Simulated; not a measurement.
A plane-wave DFT run (scalar-relativistic PAW potentials unless the input names others): input and command.

```yaml
crystal:
  lattice:
    - [-1.8016880785, 1.80224196, 2.2208982369]
    - [1.8016880785, -1.80224196, 2.2208982369]
    - [1.8016880785, 1.80224196, -2.2208982369]
  atoms:
    - { symbol: Sn, position: [0.0, 0.0, 0.0], spin: 2.0 }
basis:
  ecutwfc: 500
kpoints:
  mp_grid: { grid: [16, 16, 16] }
hamiltonian:
  xc: r2scan
scf:
  occupations: { method: gaussian, width: 0.1 }
  max_iter: 75
output:
  forces: true
  eigenvalues: true
  stress: true
relax:
  adjacent_minimum: "off"
  f_tol: 0.01
  max_steps: 30
  cell: { stress_tol: 0.1, fix: [volume] }
```

```bash
dft run input.yaml --threads 1 --pin off --max-ram 2560MiB --backend cpu --events-out ev --progress --plain --runs-dir out
```

What is wrong with this input?

The program refuses it, because of a moment without spin polarisation (crystal.atoms[0].spin: not typed → 2.0). Without that key it is accepted.

Abridged log:
```
Error: inconsistent input (magnetization.spin_polarized): false but per-atom `spin:`, `per_species`, `initial_magnetization`, `magnetic_field`, or `spin_locking` is set
```